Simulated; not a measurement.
The calculation used DFT PBE, scalar-relativistic, plane waves, PAW. All cells share a 420 eV cutoff and Γ-centred k meshes spaced at most about 0.3 Å⁻¹ (2π included). No spin polarisation.

All energies are static (0 K, no zero-point motion).

Two forms of InGa2N3 were relaxed alike.

A.

```xyz
12
Lattice="5.0105 -2.8902 0.0000 5.0105 2.8902 0.0000 0.0000 0.0000 5.3981" Properties=species:S:1:pos:R:3 pbc="T T T"
In    5.0105    1.0094    5.3430
In    5.0105   -1.0094    2.6439
Ga    1.7077    0.9445    5.3581
Ga    8.3132    0.9445    5.3581
Ga    8.3132   -0.9445    2.6590
Ga    1.7077   -0.9445    2.6590
N     1.8043    0.8882    1.9380
N     8.2166    0.8882    1.9380
N     8.2166   -0.8882    4.6371
N     1.8043   -0.8882    4.6371
N     5.0105    1.1112    2.1321
N     5.0105   -1.1112    4.8312
```

B.

```xyz
12
Lattice="3.3336 0.0000 0.0000 -1.6668 2.8870 0.0000 0.0000 0.0000 16.4000" Properties=species:S:1:pos:R:3 pbc="T T T"
In    1.6668    0.9623   13.6716
In    0.0000    1.9247    5.4716
Ga    1.6668    0.9623    2.6648
Ga    1.6668    0.9623    8.2832
Ga    0.0000    1.9247   10.8648
Ga    0.0000    1.9247    0.0832
N     1.6668    0.9623    4.6102
N     1.6668    0.9623   10.2521
N     1.6668    0.9623   15.8681
N     0.0000    1.9247    2.0521
N     0.0000    1.9247    7.6681
N     0.0000    1.9247   12.8102
```

**Question.** Which form is favoured at zero pressure, and by what margin per atom?

**Answer.** A is lower, by 55 meV/atom. A has In and Ga ordered on wurtzite sites, space group Cmc2_1 (No. 36), 13.0 Å³/atom and a gap of 0.87 eV on its mesh; B has In and Ga ordered on wurtzite sites, space group P6_3mc (No. 186), 13.2 Å³/atom and a gap of 0.47 eV. Counting N atoms around Ga and In (those within 1.25 times the shortest such distance or 1.15 times the sum of covalent radii, 1.27 where that leaves under three), A and B both have In 4, Ga 4. Origin: A, reached from a Materials Project cell; B, invented. Shaken at random and relaxed again, A came back.

Kohn–Sham gaps at this level usually fall short of measured ones. Cells without such a test can be saddle points.
